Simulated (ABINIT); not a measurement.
# NaHg2 (P6/mmm) in ABINIT: reference runs, part 2 of 2

ABINIT 10.8.3 (patched build).

## Step 3: Single point, PBE (atoms moved at random, drawn with an rms of 0.05 Å)

run.abi reads:

```
# Pseudopotentials
pp_dirpath "./"
pseudos "Hg.GGA_PBE-JTH.xml, Na.GGA_PBE-JTH.xml"

# Structure
acell 3*1.0 Angstrom
rprim
     5.0290000000     0.0000000000     0.0000000000
    -2.5145000000     4.3552417556     0.0000000000
     0.0000000000     0.0000000000     3.2304000000
ntypat 2
znucl 80 11
natom 3
typat 1 1 2
xcart
     4.8521438652     2.8449792675     3.2066214074
     0.0242194982     5.5116180252     2.9595205714
    -0.0333190350     0.0833391482     0.0364320814
chkprim 0
chksymtnons 0
tolsym 1.0e-6

# Plane-wave basis
ecut 40.0
pawecutdg 62.0
pawxcdev 0

# k points
kptopt 1
ngkpt 6 6 8
nshiftk 1
shiftk 0.0 0.0 0.0

# Exchange and correlation
ixc 11

# Bands and occupations
nband 21
occopt 3
tsmear 0.05 eV

# SCF cycle
nstep 100
tolvrs 1.0e-9

# Output
iomode 3
prtwf 0
prteig 0
prtebands 0
prtden 1
prtvha 1
prtvclmb 1
prtpot 1
```

Potentials or basis: JTH PAW PBE v2.0.

Started as:

```bash
> abinit run.abi > log 2>&1
```

run.abo:

```text
.Version 10.8.3 of ABINIT
 Symmetries : space group P1 (#  1); Bravais aP (primitive triclinic)
================================================================================
 Values of the parameters that define the memory need of the present run
     intxc =       0    ionmov =       0      iscf =      17    lmnmax =      18
     lnmax =       6     mgfft =      60  mpssoang =       3    mqgrid =    3001
     natom =       3  nloc_mem =       2    nspden =       1   nspinor =       1
    nsppol =       1      nsym =       1    n1xccc =       1    ntypat =       2
    occopt =       3   xclevel =       2
       mpw =        5814          nfft =      129600          nkpt =         148
 PAW method is used; the additional fine FFT grid is defined by:
   mgfftf=        72    nfftf =    233280
================================================================================
================================================================================

--------------------------------------------------------------------------------
------------- Echo of variables that govern the present computation ------------
--------------------------------------------------------------------------------
 -outvars: echo values of preprocessed input variables --------
            acell      1.8897261259E+00  1.8897261259E+00  1.8897261259E+00 Bohr
              amu      2.00590000E+02  2.29897680E+01
          chkprim           0
      chksymtnons           0
             ecut      4.00000000E+01 Hartree
                       outvar_i_n : Printing only first  50 k-points.
              ixc          11
                       outvar_i_n : Printing only first  50 k-points.
         kptrlatt        6    0    0      0    6    0      0    0    8
          kptrlen      4.88365702E+01
            natom           3
            nband          21
            ngfft          60      60      36
          ngfftdg          72      72      45
             nkpt         148
            nstep         100
             nsym           1
           ntypat           2
                       prtocc : prtvol=0, do not print more k-points.
           occopt           3
        pawecutdg      6.20000000E+01 Hartree
         pawxcdev           0
        prtebands           0
           prteig           0
           prtpot           1
         prtvclmb           1
           prtvha           1
            prtwf           0
            rprim      5.0290000000E+00  0.0000000000E+00  0.0000000000E+00
                      -2.5145000000E+00  4.3552417556E+00  0.0000000000E+00
                       0.0000000000E+00  0.0000000000E+00  3.2304000000E+00
          spgroup           1
           tolsym      1.00000000E-06
           tolvrs      1.00000000E-09
           tsmear      1.83746611E-03 Hartree
            typat      1  1  2
           useylm           1
                       outvars : Printing only first  50 k-points.
           xangst      2.5676439557E+00  1.5054981928E+00  1.6968709716E+00
                       1.2816406498E-02  2.9166226522E+00  1.5661108405E+00
                      -1.7631673999E-02  4.4101177974E-02  1.9279027210E-02
            xcart      4.8521438652E+00  2.8449792675E+00  3.2066214074E+00
                       2.4219498200E-02  5.5116180252E+00  2.9595205714E+00
                      -3.3319035000E-02  8.3339148200E-02  3.6432081400E-02
             xred      6.8340499953E-01  3.4567499976E-01  5.2528199964E-01
                       3.3738899977E-01  6.6968099955E-01  4.8480399967E-01
                       1.5569999951E-03  1.0125999990E-02  5.9680000030E-03
            znucl       80.00000   11.00000

================================================================================

 chkinp: Checking input parameters for consistency.

================================================================================
== DATASET  1 ==================================================================

--- !DatasetInfo
iteration_state: {dtset: 1, }
[... 150 lines left out ...]
 reduced coordinates (array xred) for    3 atoms
       0.683404999532      0.345674999762      0.525281999640
       0.337388999773      0.669680999547      0.484803999666
       0.001556999995      0.010125999990      0.005968000003
 rms dE/dt=  1.8095E-02; max dE/dt=  4.0844E-02; dE/dt below (all hartree)
    1       0.040844188012      0.004449580880     -0.001104804538
    2      -0.027203827105     -0.014597728148      0.000824647214
    3      -0.013941286114      0.010454570661     -0.000200305078

 cartesian coordinates (angstrom) at end:
    1      2.56764395574472     1.50549819283116     1.69687097163861
    2      0.01281640649825     2.91662265215937     1.56611084052104
    3     -0.01763167399932     0.04410117797359     0.01927902720956

 cartesian forces (hartree/bohr) at end:
    1     -0.00430839021668    -0.00301567949069     0.00015474475782
    2      0.00285197145015     0.00343267236835    -0.00016132195096
    3      0.00145641876653    -0.00041699287766     0.00000657719315
 frms,max,avg= 2.3551028E-03 4.3083902E-03   1.055E-05 -6.317E-06  2.624E-05 h/b

 cartesian forces (eV/Angstrom) at end:
    1     -0.22154633258658    -0.15507247436226     0.00795729538353
    2      0.14665426844967     0.17651511026892    -0.00829550825349
    3      0.07489206413691    -0.02144263590666     0.00033821286996
 frms,max,avg= 1.2110425E-01 2.2154633E-01   5.428E-04 -3.248E-04  1.349E-03 e/A
 length scales=  1.889726125908  1.889726125908  1.889726125908 bohr
              =  1.000000000000  1.000000000000  1.000000000000 angstroms
 Fermi (or HOMO) energy (hartree) =   0.13235   Average Vxc (hartree)=  -0.34326
 Eigenvalues (hartree) for nkpt= 148  k points:
 kpt#   1, nband= 21, wtk=  0.00347, kpt=  0.0000  0.0000  0.0000 (reduced coord)
  -1.80564   -0.77347   -0.77338   -0.77336   -0.17741   -0.16213   -0.14464   -0.14288
  -0.14267   -0.13440   -0.13351   -0.12788   -0.12586   -0.10852   -0.10622    0.12491
   0.17109    0.17766    0.26223    0.27081    0.27590
      occupation numbers for kpt#   1
   2.00000    2.00000    2.00000    2.00000    2.00000    2.00000    2.00000    2.00000
   2.00000    2.00000    2.00000    2.00000    2.00000    2.00000    2.00000    1.96570
   0.00000    0.00000    0.00000    0.00000    0.00000
 prteigrs : prtvol=0 or 1, do not print more k-points.

--- !EnergyTerms
iteration_state     : {dtset: 1, }
comment             : Components of total free energy in Hartree
kinetic             :  2.93715744557507E+01
hartree             :  3.07009764808071E+01
xc                  : -9.20641955559894E+00
Ewald energy        : -9.70729769781850E+01
psp_core            :  7.16362553827504E+00
local_psp           : -7.96530928337003E+01
PAW spherical_terms : -1.38806168230338E+01
internal            : -1.32576929715685E+02
'-kT*entropy'       : -1.95975761905713E-04
total_energy        : -1.32577125691447E+02
total_energy_eV     : -3.60760737457194E+03
...

--- !EnergyTermsDC
iteration_state     : {dtset: 1, }
comment             : '"Double-counting" decomposition of free energy'
band_energy         : -1.08994927309360E+01
Ewald energy        : -9.70729769781850E+01
psp_core            :  7.16362553827504E+00
xc_dc               : -2.85083503209393E+01
PAW spherical_terms : -3.25972522288662E+00
internal            : -1.32576919714672E+02
'-kT*entropy'       : -1.95975761905713E-04
total_energy_dc     : -1.32577115690434E+02
total_energy_dc_eV  : -3.60760710243050E+03
...

--- !EnergyTermsWithPAWCore
iteration_state     : {dtset: 1, }
comment             : 'Components of total free energy, including PAW core contributions'
Total energy        : -3.94078962294317E+04
Total energy DC     : -3.94078962194307E+04
Total energy (eV)   : -1.07234348544061E+06
Total energy DC (eV): -1.07234348516846E+06
...

 Cartesian components of stress tensor (hartree/bohr^3)
  sigma(1 1)= -1.23774271E-04  sigma(3 2)=  8.86384828E-07
  sigma(2 2)= -9.96062839E-05  sigma(3 1)=  1.16545181E-06
  sigma(3 3)= -6.90272816E-05  sigma(2 1)= -1.30375870E-05

-Cartesian components of stress tensor (GPa)         [Pressure=  2.8676E+00 GPa]
- sigma(1 1)= -3.64156478E+00  sigma(3 2)=  2.60783420E-02
- sigma(2 2)= -2.93051805E+00  sigma(3 1)=  3.42887759E-02
- sigma(3 3)= -2.03085274E+00  sigma(2 1)= -3.83579052E-01

== END DATASET(S) ==============================================================
================================================================================

 -outvars: echo values of variables after computation  --------
            acell      1.8897261259E+00  1.8897261259E+00  1.8897261259E+00 Bohr
           etotal     -1.3257711569E+02
            fcart     -4.3083902167E-03 -3.0156794907E-03  1.5474475782E-04
                       2.8519714502E-03  3.4326723683E-03 -1.6132195096E-04
                       1.4564187665E-03 -4.1699287766E-04  6.5771931454E-06
            rprim      5.0290000000E+00  0.0000000000E+00  0.0000000000E+00
                      -2.5145000000E+00  4.3552417556E+00  0.0000000000E+00
                       0.0000000000E+00  0.0000000000E+00  3.2304000000E+00
           strten     -1.2377427118E-04 -9.9606283889E-05 -6.9027281556E-05
                       8.8638482765E-07  1.1654518056E-06 -1.3037586982E-05
           xangst      2.5676439557E+00  1.5054981928E+00  1.6968709716E+00
                       1.2816406498E-02  2.9166226522E+00  1.5661108405E+00
                      -1.7631673999E-02  4.4101177974E-02  1.9279027210E-02
             xred      6.8340499953E-01  3.4567499976E-01  5.2528199964E-01
                       3.3738899977E-01  6.6968099955E-01  4.8480399967E-01
                       1.5569999951E-03  1.0125999990E-02  5.9680000030E-03
 Calculation completed.
```

It took 26 min on 1 thread of Intel Xeon 6975P-C (Granite Rapids), shared host; peak memory 0.69 GiB.

What came out:

```yaml
Free_energy: -3607.6071 eV
Pressure: 2.9 GPa
Largest_force: 0.271 eV/Å
Band_gap_on_the_k_mesh: none (metal or under the smearing width)
Valence_electrons_inside_the_program's_atomic_spheres: Hg 9.98; Na 7.62
```

Forces in eV/Å, atoms in the order of the input:
```
Hg  -0.222 -0.155  0.008
Hg   0.147  0.177 -0.008
Na   0.075 -0.021  0.000
```

Levels at points of the mesh, in eV from the Fermi level:
```
           k point  band 14  band 15  band 16  band 17  band 18  band 19  band 20  band 21
(0.00, 0.00, 0.00)    -6.55    -6.49    -0.20     1.05     1.23     3.53     3.77     3.91
(0.50, 0.00, 0.00)    -6.42    -5.48    -5.30    -0.73     1.02     7.61     8.04     8.46
(0.00, 0.50, 0.00)    -6.45    -5.58    -5.06    -0.73     0.93     7.83     8.17     8.24
(0.50, 0.50, 0.00)    -6.46    -5.55    -5.12    -0.73     0.95     7.77     8.14     8.29
(0.00, 0.00, 0.50)    -6.02    -4.06    -2.31     2.79     3.87     4.00     4.08     6.10
(0.50, 0.00, 0.50)    -6.10    -2.92    -2.28    -0.43     0.96     1.80     3.75     5.36
(0.00, 0.50, 0.50)    -6.18    -3.01    -2.09    -0.57     1.13     1.80     3.65     5.30
(0.50, 0.50, 0.50)    -6.16    -2.99    -2.14    -0.53     1.08     1.80     3.68     5.32
```

The run has no spin-orbit coupling, so splittings on Hg are missing.
